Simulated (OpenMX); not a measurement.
**V in OpenMX: the effect of volume scale**

The system is V.

```xyz
1
Lattice="-1.4512 1.4512 1.4512 1.4512 -1.4512 1.4512 1.4512 1.4512 -1.4512" Properties=species:S:1:pos:R:3 pbc="T T T"
V     0.0000    0.0000    0.0000
```

Alike in all runs:

| Item | Value |
| --- | --- |
| Program | OpenMX 3.8.5 |
| Task | single point |
| Functional | PBE |
| Potentials or basis | OpenMX 2013 PBE set, V6.0-s3p2d2, grid cutoff 400 Ry |
| k mesh | 9 × 9 × 9 |
| Occupations | fermi-dirac, width 0.05 eV |
| Spin | collinear spin, ferromagnetic start |
| Starting moments | [2.0] μB |

```tsv
volume scale	pressure (GPa)	moment (μB)
0.88	22.6	0.00
0.92	11.5	0.00
0.96	2.4	0.00
1.04	-11.1	0.21
1.08	?	?
```

Question: What does the run with volume scale 1.08 give?

Answer: Pressure -16.1 GPa; moment 0.24 μB.

Worked out: A parabola through the other rows of the pressure, of slope -82.5 GPa per unit of volume scale there, extrapolates to -15.2 GPa, against the run's -16.1. A parabola through the other rows of the moment, of slope 4.84 μB per unit of volume scale there, extrapolates to 0.38 μB, against the run's 0.24.

Caveats: the basis of atomic orbitals isn't converged, which shifts pressures, moduli and gaps.

Time and hardware: 5 timed runs behind this (PBE single point) needed 61 to 81 s of wall time each (median 78 s), on one thread of Arm Neoverse V1. Launch command: `openmx V.dat -nt 1 > V.std`. The hosts were shared, so the times are rough.
